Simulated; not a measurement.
**NbRh3, one cell by several methods**

```
Nb Rh
1.0
     3.85700    0.03857    0.03857
     0.03857    3.85700    0.03857
     0.03857    0.03857    3.85700
Nb Rh
1 3
Direct
  0.00000 0.00000 0.00000
  0.00000 0.50000 0.50000
  0.50000 0.00000 0.50000
  0.50000 0.50000 0.00000
```

Atoms are numbered in the order listed.

The geometry is COD entry 1539040, unchecked; take it as a test cell. The listed cell was then made from it by scaling, straining or moving an atom.

Levels of theory: DFT, LDA, PAW with the program's default frozen-core files, scalar-relativistic; DFT, LDA, all-electron PAW with datasets made for the crystal, scalar-relativistic; DFT, LDA, all-electron LAPW, scalar-relativistic.

For PAW: a Γ-centred 9×9×9 k mesh, Fermi–Dirac smearing of 0.05 eV, cutoff 420 eV, no spin polarisation; the PAW files were made with PBE, and the program remakes their frozen cores for this functional. The crystal-made all-electron datasets (AE datasets) take a cutoff of 280 eV at this cell. LAPW targets a basis error of 0.5 meV/atom. The runs share mesh, smearing and spin set-up. Plane-wave (PAW) pressures include the program's estimate of the Pulay term.

Stress and pressure are positive in compression.

The change that made this cell: equal xy, yz and zx engineering shear strains of +2 %.

Spin–orbit coupling is left out, which moves gradients at and beside heavy atoms by some per cent and at worst by a factor of two.

In a metal, gradients converge slowly with the k mesh: the values move by tens of per cent from one mesh to another, at times in sign, so only the comparison on one mesh counts.

```
                                               quantity    PAW  AE datasets   LAPW
                                         pressure (GPa)  -7.69        -7.65  -7.65
                                        stress yz (GPa)  -3.78        -3.78  -3.78
                                        stress xz (GPa)  -3.78        -3.78  -3.78
                                        stress xy (GPa)  -3.78        -3.78  -3.78
largest principal field gradient Vzz at Nb1 (10²¹ V/m²)      ?            ?      –
largest principal field gradient Vzz at Rh2 (10²¹ V/m²)  -2.96        -2.99      –
```

Task: Give the missing entry: row "largest principal field gradient Vzz at Nb1 (10²¹ V/m²)", column "PAW".

Result: 0.86.

Task: Give the missing entry: row "largest principal field gradient Vzz at Nb1 (10²¹ V/m²)", column "AE datasets".

Result: 0.90.

Cost: 3 timed runs behind this (inputs of 4 atoms) needed 4.8 to 69 s of wall time each, on one thread of Intel Xeon 6975P-C (Granite Rapids). Launch command: `dft run input.yaml --threads 1 --pin off --max-ram 4096MiB --backend cpu --events-out ev --progress --plain --runs-dir out`. The hosts were shared, and the program was a development build.
